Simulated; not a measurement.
## Relativistic treatment of TiPd

```xyz
2
Lattice="3.1758 0.0000 0.0000 0.0000 3.1758 0.0000 0.0000 0.0000 3.1758" Properties=species:S:1:pos:R:3 pbc="T T T"
Ti    1.5879    1.5879    1.5879
Pd    0.0000    0.0000    0.0000
```

Atoms are numbered in the order listed.

The conventional cell has a = 3.176 Å, b = 3.176 Å, c = 3.176 Å, α = 90.00°, β = 90.00°, γ = 90.00°. Around Ti (atom 1) lie 8 Pd at 2.75 Å. Around Pd (atom 2) lie 8 Ti at 2.75 Å.

Structure from Materials Project entry mp-11546 (possibly hypothetical), not relaxed further.

Spin polarisation is left out, and whether a magnetic state lies lower isn't shown here.

One fixed cell is solved with LDA by all-electron LAPW under different relativistic treatments. Pressure is positive in compression.

Settings: a Γ-centred 13×13×13 k mesh, Fermi–Dirac smearing of 0.05 eV, basis error target 0.5 meV/atom, no spin polarisation.

```tsv
setting	P (GPa)	lowest level at Γ above −25 eV, from the valence-band top or, without a gap, the Fermi level (eV)
scalar-relativistic	-11.04	-7.30
non-relativistic	?	?
with spin–orbit coupling	-11.05	-7.31
```

What belongs in the row "non-relativistic", column "lowest level at Γ above −25 eV, from the valence-band top or, without a gap, the Fermi level (eV)"?

-6.82.

What belongs in the row "non-relativistic", column "P (GPa)"?

-6.25.

Timing: 3 timed runs behind this (inputs of 2 atoms) needed 27 s to 5.4 min of wall time each, on one thread of Arm Neoverse V1 (where recorded). Some hosts were shared, so the times are rough. The program was a development build.
